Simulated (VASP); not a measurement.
Nb2N: relaxation of cell and atoms with PBEsol

Crystal: Nb2N.

```
Nb N
1.0
     3.15742    0.00000    0.00000
    -1.57871    2.73441    0.00000
     0.00000    0.00000    4.85669
Nb N
2 1
Direct
  0.33333 0.66667 0.74758
  0.66667 0.33333 0.25242
  0.00000 0.00000 0.50000
```

The cell comes from a database or a generator and needn't be the stable form of this composition.

```yaml
Program: VASP 6.6.1
Task: relaxation of cell and atoms
Functional: PBEsol
Potentials_or_basis: VASP PAW PBE potentials, release 64 (Nb_sv, N)
Cutoff: 600 eV
k_mesh: 10 × 10 × 6
Occupations: fermi-dirac, width 0.05 eV
Spin: no spin polarisation
Target_pressure: 5 GPa
Further_INCAR_settings: ALGO = Fast; EDIFF = 1e-06; IBRION = 2; EDIFFG = -0.02; NSW = 40; ISIF = 3
Target_pressure: 5 GPa
```

* Relaxed volume: 13.16 Å³/atom
* Relaxed cell: a = 3.093 Å, b = 3.093 Å, c = 4.765 Å, α = 90.00°, β = 90.00°, γ = 120.00°
* Space group after relaxing (to 0.05 Å): P-3m1 (No. 164)
* Energy change on relaxing (the enthalpy is what falls): -17.0 meV/atom
* Ionic steps: 9
* Pressure after relaxing: 5.1 GPa
* Band gap on the k mesh: none (metal or under the smearing width)

Stress tensor (GPa, compression positive):
```
5.01 0.00 0.00
0.00 5.01 0.00
0.00 0.00 5.15
```

Step by step:
```tsv
step	energy change (eV)	largest force (eV/Å)	pressure (GPa)	volume (Å³)
1	0.0000	0.5060	-10.74	41.93
2	1.0675	2.7165	66.25	34.14
3	-0.0561	0.0709	3.50	39.67
4	-0.0520	0.1251	4.99	39.53
5	-0.0534	0.1081	4.66	39.57
6	-0.0522	0.0175	4.72	39.52
7	-0.0523	0.0079	4.73	39.52
8	-0.0488	0.0230	5.55	39.41
9	-0.0511	0.0007	5.05	39.48
```

Final structure:
```
Nb N
1.0
     3.09293    0.00000    0.00000
    -1.54647    2.67856    0.00000
     0.00000    0.00000    4.76548
Nb N
2 1
Direct
  0.33333 0.66667 0.74732
  0.66667 0.33333 0.25268
  0.00000 0.00000 0.50000
```

Levels at points of the mesh, in eV from the Fermi level:
| k point | band 12 | band 13 | band 14 | band 15 | band 16 | band 17 | band 18 | band 19 |
| --- | --- | --- | --- | --- | --- | --- | --- | --- |
| (0.00, 0.00, 0.00) | -6.05 | -3.23 | -0.46 | -0.35 | -0.35 | 0.11 | 0.11 | 0.72 |
| (0.50, 0.00, 0.00) | -5.96 | -4.22 | -2.04 | -0.83 | 1.77 | 2.11 | 3.39 | 3.39 |
| (0.00, 0.00, 0.50) | -6.22 | -2.07 | -1.77 | -1.17 | -1.17 | 1.92 | 1.92 | 2.03 |
| (0.50, 0.00, 0.50) | -5.88 | -3.07 | -1.51 | -1.24 | 0.36 | 0.79 | 2.67 | 3.06 |

It took 29 min on 1 thread of AMD EPYC 7R43 64-Core Processor (Zen 3), on a shared host, peak memory 0.19 GiB.

Caveat: the cell is relaxed towards a set pressure, so the enthalpy falls and the energy may rise; the PAW data sets were made with another functional, which shifts forces and pressure a little.
